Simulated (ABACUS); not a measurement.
# SnSe2 (P-3m1) in ABACUS: further runs, part 2 of 2

ABACUS 3.10.1. The steps go on from the part before.

**3. Relaxation of cell and atoms, rPW86PBE**

Input file INPUT:

```
INPUT_PARAMETERS
suffix              SnSe2
calculation         cell-relax
basis_type          pw
pseudo_dir          ./
symmetry            1
dft_functional      GGA_X_RPW86+GGA_C_PBE
ecutwfc             87
pseudo_rcut         10
nspin               1
nbands              28
ks_solver           dav
smearing_method     fd
smearing_sigma      0.00367493
scf_thr             1e-08
scf_nmax            100
mixing_type         broyden
mixing_beta         0.7
cal_force           1
cal_stress          1
relax_nmax          60
force_thr_ev        0.005
relax_method        cg
out_stru            1
stress_thr          1
kpar                4
```

Input file STRU:

```
ATOMIC_SPECIES
Sn 118.7100 Sn.upf
Se 78.9710 Se.upf

LATTICE_CONSTANT
7.2017462609

LATTICE_VECTORS
1.0000000000 0.0000000000 0.0000000000
-0.5000000000 0.8660254038 0.0000000000
0.0000000000 0.0000000000 1.6100760955

ATOMIC_POSITIONS
Cartesian

Sn
0.0
1
0.0000000000 0.0000000000 0.0000000000 1 1 1

Se
0.0
2
0.5000000000 0.2886751346 1.2091671477 1 1 1
-0.0000000001 0.5773502692 0.4009089478 1 1 1
```

Input file KPT:

```
K_POINTS
0
Gamma
6 6 4 0 0 0
```

Potentials or basis: unnamed-code NC PBE, plane waves.

On the command line:

```console
$ OMP_NUM_THREADS=1 mpirun -np 4 abacus > log
```

running log:

```text
[... set-up lines left out ...]
 PW ALGORITHM --------------- ION=   1  ELEC=   1--------------------------------

 Notice: Threshold on eigenvalues was too large.
 hsover_error=0.46 > DRHO=0.0974864
 Origin diag ethr = 0.01
 New diag ethr = 0.000211927

 Density error is 0.0981234394982
                          Error Threshold = 0.000211927029648
----------------------------------------------------------
     Energy           Rydberg                 eV
----------------------------------------------------------
 E_KohnSham     -648.3382508923      -8821.0944434894
 E_Harris       -646.4841012661      -8795.8674436280
 E_Fermi        0.6366947536         8.6626765357
----------------------------------------------------------

 PW ALGORITHM --------------- ION=   1  ELEC=   2--------------------------------

 Density error is 0.0185629350916
                          Error Threshold = 0.000213311824996
----------------------------------------------------------
     Energy           Rydberg                 eV
----------------------------------------------------------
 E_KohnSham     -648.3617842915      -8821.4146318119
 E_Harris       -648.4296122199      -8822.3374781209
 E_Fermi        0.6610580118         8.9941556688
----------------------------------------------------------

 PW ALGORITHM --------------- ION=   1  ELEC=   3--------------------------------
[... 3049 lines left out ...]
------------------------------------------------------------------------------------------
 TOTAL-FORCE (eV/Angstrom)
------------------------------------------------------------------------------------------
                       Sn1         0.0000000000         0.0000000000         0.0000000000
                       Se1         0.0000000000         0.0000000000         0.0020053063
                       Se2         0.0000000000         0.0000000000        -0.0020053063
------------------------------------------------------------------------------------------

----------------------------------------------------------------
 TOTAL-STRESS (KBAR)
----------------------------------------------------------------
         0.5580417648         0.0000000000        -0.0000000000
         0.0000000000         0.5580417647         0.0000000000
         0.0000000000         0.0000000000         0.6313844281
----------------------------------------------------------------
 TOTAL-PRESSURE: 0.582489 KBAR

 Largest gradient in force is 0.002005 eV/A.
 Threshold is 0.005000 eV/A.

 Largest gradient in stress is 0.631384 kbar.
 Threshold is 1.000000 kbar.

 Relaxation is converged!

 --------------------------------------------
 !FINAL_ETOT_IS -8821.7293483816538355 eV
 --------------------------------------------
```

stdout:

```text
[... set-up lines left out ...]
----------------------------------------------------------------
 TOTAL-PRESSURE: 0.103486 KBAR

 ETOT DIFF (eV)       : -0.000045
 LARGEST GRAD (eV/A)  : 0.035555
 -------------------------------------------
 STEP OF RELAXATION : 30
 -------------------------------------------
 ITER       ETOT/eV          EDIFF/eV         DRHO
 DA1     -8.82177984e+03   0.00000000e+00   2.3444e-07
 DA2     -8.82172935e+03   5.04956684e-02   4.2953e-07
 DA3     -8.82172935e+03  -1.53030465e-06   8.7673e-08
 DA4     -8.82172935e+03  -2.50265784e-07   2.2097e-09
----------------------------------------------------------------
 TOTAL-STRESS (KBAR)
----------------------------------------------------------------
         0.5580417648         0.0000000000        -0.0000000000
         0.0000000000         0.5580417647         0.0000000000
         0.0000000000         0.0000000000         0.6313844281
----------------------------------------------------------------
 TOTAL-PRESSURE: 0.582489 KBAR

 ETOT DIFF (eV)       : -0.000098
 LARGEST GRAD (eV/A)  : 0.002005
```

Hardware: 4 MPI ranks of AMD EPYC 9R45 (Zen 5), shared host.

Results:

| Item | Value |
| --- | --- |
| Free energy | -8821.7293 eV |
| Relaxed volume | 29.22 Å³/atom |
| Relaxed cell | a = 3.962 Å, b = 3.962 Å, c = 6.450 Å, α = 90.00°, β = 90.00°, γ = 120.00° |
| Space group after relaxing (to 0.05 Å) | P-3m1 (No. 164) |
| Energy gained by relaxing | 85.5 meV/atom |
| Ionic steps | 30 |
| Pressure after relaxing | 0.1 GPa |
| Band gap on the k mesh | 0.61 eV, indirect (least direct gap 0.64 eV) |

Forces in eV/Å, atoms in the order of the input:
```
Sn   0.000  0.000  0.000
Se   0.000  0.000  0.002
Se   0.000  0.000 -0.002
```

Step by step:
| step | energy change (eV) | largest force (eV/Å) | pressure (GPa) | volume (Å³) |
| --- | --- | --- | --- | --- |
| 1 | 0.0000 | 1.0779 | 8.74 | 77.18 |
| 2 | -0.1018 | 0.7723 | -4.64 | 94.60 |
| 3 | -0.2520 | 0.1290 | 0.03 | 86.30 |
| 4 | -0.2520 | 0.1087 | 0.03 | 86.30 |
| 5 | -0.2533 | 0.0848 | -0.01 | 86.53 |
| 6 | -0.2537 | 0.0851 | -0.02 | 86.64 |
| 7 | -0.2542 | 0.0415 | 0.12 | 86.57 |
| 8 | -0.2543 | 0.0002 | 0.23 | 86.52 |
| 9 | -0.2545 | 0.0055 | 0.22 | 86.58 |
| 10 | -0.2548 | 0.0032 | 0.16 | 86.75 |
| 11 | -0.2549 | 0.0203 | 0.11 | 86.81 |
| 12 | -0.2549 | 0.0465 | 0.04 | 86.93 |
| 13 | -0.2550 | 0.0363 | 0.02 | 86.97 |
| 14 | -0.2552 | 0.0498 | -0.02 | 87.11 |
| 15 | -0.2554 | 0.0603 | 0.01 | 87.10 |
| 16 | -0.2556 | 0.0135 | 0.13 | 87.05 |
| 17 | -0.2557 | 0.0297 | 0.11 | 87.11 |
| 18 | -0.2558 | 0.0385 | 0.01 | 87.29 |
| 19 | -0.2558 | 0.0342 | 0.01 | 87.32 |
| 20 | -0.2560 | 0.0155 | 0.01 | 87.39 |
| 21 | -0.2560 | 0.0267 | 0.01 | 87.39 |
| 22 | -0.2561 | 0.0282 | 0.02 | 87.40 |
| 23 | -0.2561 | 0.0474 | 0.03 | 87.42 |
| 24 | -0.2562 | 0.0319 | 0.04 | 87.46 |
| 25 | -0.2563 | 0.0135 | 0.03 | 87.52 |
| 26 | -0.2563 | 0.0089 | 0.02 | 87.57 |
| 27 | -0.2563 | 0.0084 | 0.01 | 87.58 |
| 28 | -0.2564 | 0.0227 | 0.00 | 87.62 |
| 29 | -0.2564 | 0.0356 | 0.01 | 87.63 |
| 30 | -0.2565 | 0.0020 | 0.06 | 87.66 |

Final structure:
```xyz
3
Lattice="3.9615 0.0000 0.0000 -1.9808 3.4308 0.0000 0.0000 0.0000 6.4499" Properties=species:S:1:pos:R:3 pbc="T T T"
Sn    0.0000    0.0000    0.0000
Se    1.9808    1.1436    4.8462
Se    0.0000    2.2872    1.6037
```

Caveat: the potentials were made for another functional, which shifts forces and pressure; spin-orbit coupling is left out, which moves the levels of the heavy elements; the volume moved by +14 % from the deposited cell, more than functionals usually miss. Zero-point motion and thermal expansion aren't in these numbers.
